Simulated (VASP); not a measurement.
Write the native input for VASP 6.6.1 that does the following.

| Quantity | Value |
| --- | --- |
| Task | single point |
| Functional | r2SCAN |
| Potentials or basis | VASP PAW PBE potentials, release 64 (Br, H_h) |
| Cutoff | 1400 eV |
| k mesh | 8 × 8 × 8 |
| Occupations | gaussian, width 0.02 eV |
| Spin | no spin polarisation |
| Further INCAR settings | ADDGRID = False; ALGO = Normal; EDIFF = 1e-08; NBANDS = 11 |

The structure of HBr lies in POSCAR:

```
HBr
1.0
    0.0000000000      2.8200000000      3.0315000000
    2.7775000000      0.0000000000      3.0315000000
    2.7775000000      2.8200000000      0.0000000000
Br H
1 1
Direct
    0.5164780000      0.4925340000      0.5064700000
   -0.0340740000      0.0158880000      0.0072990000
```

The cell isn't the ideal one: grid = ENCUT=1400 k=8x8x8 ISMEAR=0 SIGMA=0.02 PREC=Accurate EDIFF=1e-08 LREAL=False ADDGRID=False LASPH=True; atoms moved at random, drawn with an rms of 0.1 Å.

The input as run:

INCAR

```
  PREC = Accurate
  ENCUT = 1400
  EDIFF = 1E-8
  ISMEAR = 0
  SIGMA = 0.02
  LREAL = F
  LASPH = T
  NELM = 100
  ALGO = Normal
  ISIF = 2
  LWAVE = F
  LCHARG = F
  METAGGA = R2SCAN
  LMIXTAU = T
  NBANDS = 11
  ADDGRID = F
```

KPOINTS

```
regular mesh
0
Gamma
  8 8 8
```

Potentials or basis: VASP PAW PBE potentials, release 64 (Br, H_h).

Launch:

```bash
$ cat potpaw_PBE.64/Br/POTCAR potpaw_PBE.64/H_h/POTCAR > POTCAR
$ mpirun -np 1 vasp_std > vasp.out
```

It gave:

The pressure is -8.0 GPa. The largest force is 0.716 eV/Å and the band gap on the k mesh is none (metal or under the smearing width).

Caveat: the PAW data sets were made with another functional, which shifts forces and pressure a little.

Run time: 28 min on 1 thread of Intel(R) Xeon(R) Platinum 8488C (Sapphire Rapids) (shared host), peak memory 0.8 GiB.
